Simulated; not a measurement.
**Epitaxial strain in TiGa3: moduli and critical thickness**

Method: DFT PBEsol, scalar-relativistic, plane waves, PAW. Run with 420 eV cutoff, 10×10×4 k-mesh, Gaussian smearing of 0.10 eV, no spin polarisation.

Reference structure (relaxed):

```yaml
crystal:
  lattice:
    - [3.74556, 0.00000, 0.00000]
    - [0.00000, 3.74556, 0.00000]
    - [0.00000, 0.00000, 8.67641]
  atoms:
    - { symbol: Ti, position: [0.00000, 0.00000, 0.00000] }
    - { symbol: Ti, position: [0.50000, 0.50000, 0.50000] }
    - { symbol: Ga, position: [0.50000, 0.50000, 0.00000] }
    - { symbol: Ga, position: [0.00000, 0.50000, 0.25000] }
    - { symbol: Ga, position: [0.50000, 0.00000, 0.25000] }
    - { symbol: Ga, position: [0.00000, 0.00000, 0.50000] }
    - { symbol: Ga, position: [0.50000, 0.00000, 0.75000] }
    - { symbol: Ga, position: [0.00000, 0.50000, 0.75000] }
```

The a-b plane is strained alike in both directions, as on a substrate, while c and the atoms relax within the symmetry that the strain leaves. Stress is positive in compression; energies are free energies at the smearing used, per atom. In a metal the modulus and the response of c depend on the k mesh and the smearing, and in simple metals such as Al they can be off by tens of per cent.

```
strain (%) c (Å)  σ in plane (GPa)  ΔE (meV/atom)
      -3.0  8.8054              9.75          25.89
      -2.0  8.7640              6.10          11.11
      -1.0  8.7190              2.89           2.70
      +0.0  8.6764              0.00           0.00
      +1.0  8.6315             -2.58           2.49
      +2.0  8.5896             -4.90           9.70
      +3.0  8.5474             -6.95          21.13
```

Get the biaxial modulus twice, from the stresses and from the energies of the innermost pair.

From stress: M = −Δσ/Δε = (2.89 − (-2.58)) / 0.020 = 274 GPa. Two in-plane directions each store σε/2, so the energy density is Mε²: M = (mean ΔE)/(V ε²) = 2.60 meV / (15.215 Å³ × 0.010²) × 0.16022 GPa Å³/meV = 273 GPa. The two agree.

How well does Mε², with M from the stresses, predict the outermost points?

23.4 meV predicted against 25.9 computed at -3.0 %; 23.4 meV predicted against 21.1 computed at +3.0 %. Compression costs more than stretching, the usual sign of bonds that stiffen as they shorten.

How does c respond, and up to what thickness can a film with 1 % or 2 % misfit stay coherent on a thick substrate?

c answers with ε_c = −0.50 ε. In an isotropic solid that ratio is 2ν/(1 − ν), so ν = r/(2 + r) = 0.20. A film of thickness h stores Mε²h per area, 27.4 mJ/m² per nm at 1 %. The Matthews–Blakeslee balance for pure edge misfit dislocations, h = b/(8πf(1 + ν)) × (ln(h/b) + 1), with b taken as the in-plane vector a = 3.75 Å, solved by iteration, gives 4.3 nm at f = 1 % and 1.5 nm at 2 %. This is an isotropic estimate in which the moduli cancel; the real Burgers vector, glide system, anisotropy and slow kinetics can shift it by a factor of a few, mostly upward.

Wall time of the runs with 8 atoms in the input, where recorded: PBEsol single point, 28 s; PBEsol cell relaxation (6 runs), 2.1 to 2.5 min each. They ran on one thread of Arm Neoverse V1. Launch command: `dft run input.yaml --threads 1 --pin off --max-ram 2560MiB --backend cpu --events-out ev --progress --plain --runs-dir out`. This isn't a like-for-like benchmark. The hosts were shared, and the program was a development build.
